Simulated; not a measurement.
SiO2, a database entry at a rescaled volume

```yaml
crystal:
  lattice:
    - [3.45075, 3.71508, 0.00000]
    - [3.45075, -3.71508, 0.00000]
    - [1.39558, 0.00000, -6.61198]
  atoms:
    - { symbol: Si, position: [0.01054, 0.01054, 0.76505] }
    - { symbol: Si, position: [0.98946, 0.98946, 0.23495] }
    - { symbol: Si, position: [0.18263, 0.43871, 0.42190] }
    - { symbol: Si, position: [0.56129, 0.81737, 0.57810] }
    - { symbol: O, position: [0.45864, 0.54136, 0.50000] }
    - { symbol: O, position: [0.94815, 0.05185, 0.00000] }
    - { symbol: O, position: [0.31661, 0.93945, 0.70764] }
    - { symbol: O, position: [0.06055, 0.68339, 0.29236] }
    - { symbol: O, position: [0.97558, 0.29306, 0.62223] }
    - { symbol: O, position: [0.70694, 0.02442, 0.37777] }
    - { symbol: O, position: [0.22569, 0.20415, 0.27949] }
    - { symbol: O, position: [0.79585, 0.77431, 0.72051] }
```

Single point with LDA, no spin polarisation. Cutoff 420 eV, PAW datasets, 5×5×4 Γ-centred k mesh, fermi-dirac filling (width 0.1 eV).

**Forces.** The largest is on O9 (and as large on other atoms): 0.76 eV/Å, components (0.20, 0.65, -0.33). It makes 94° with the line to a nearest neighbour, Si3 at 1.64 Å.
**Stress.** The pressure is -5.8 GPa (compression positive), so with the atoms held at these fractions the cell would first shrink. The principal stresses -7.1, -5.7, -4.6 GPa differ, so its shape would change too.
**Formation energy.** -3.04 eV an atom against the elements' usual phases (free molecules for gases, crystals otherwise, with no correction for O₂ or N₂), so it is bound against them; other compounds may still compete. Relaxing would lower it.
**Electronic structure.** The gap is 5.30 eV, direct at the points sampled.
**Charges.** Bader charges in e: Si +3.25, O -1.62. In the mean Si gives up most and O takes most.
**Band edges.** Within 0.7 eV of the edges, the states project mainly on O p (97 %) below the gap and on Si s (45 %), O s (22 %) and Si p (13 %) above it.

Origin: a database entry at a rescaled volume.

The run behind this (12 atoms in its input) took 2.6 min (wall time) on one thread (processor not recorded). The program was a development build.
